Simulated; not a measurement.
Piezoelectric tensor of InP

Method: DFT PBE, scalar-relativistic, plane waves, PAW. Settings: 420 eV plane-wave cutoff, Γ-centred 12×12×6 mesh, fixed occupations. No spin polarisation.

Equilibrium structure at this level:
```
In P
1.0
     4.20706    0.00000    0.00000
    -2.10353    3.64342    0.00000
     0.00000    0.00000    6.90251
In P
2 2
Direct
  0.66667 0.33333 0.50010
  0.33333 0.66667 0.00010
  0.66667 0.33333 0.87490
  0.33333 0.66667 0.37490
```

Question: Give the relaxed-ion proper piezoelectric stress tensor e_iJ (C/m², Voigt columns xx yy zz yz xz xy).

Answer:
```
x    0.000  0.000  0.000  0.000  0.005  0.000
y    0.000  0.000  0.000  0.005  0.000  0.000
z   -0.033 -0.033 -0.063  0.000  0.000  0.000
```
Signs follow the orientation of the cell as given.

Question: With the elastic constants (GPa, Voigt order)
```
103.7  42.1  30.7   0.0   0.0   0.0
 42.1 103.7  30.7   0.0   0.0   0.0
 30.7  30.7 119.0   0.0   0.0   0.0
  0.0   0.0   0.0  25.8   0.0   0.0
  0.0   0.0   0.0   0.0  25.8   0.0
  0.0   0.0   0.0   0.0   0.0  30.8
```
find the strain coefficients d = e·C⁻¹ (pC/N).

Answer:
```
x    0.00  0.00  0.00  0.00  0.18  0.00
y    0.00  0.00  0.00  0.18  0.00  0.00
z   -0.13 -0.13 -0.46  0.00  0.00  0.00
```

This wurtzite form isn't the usual stable structure of the compound.

Cost: 1 run of about 20 core-minutes, on Arm Neoverse V1 (shared hosts).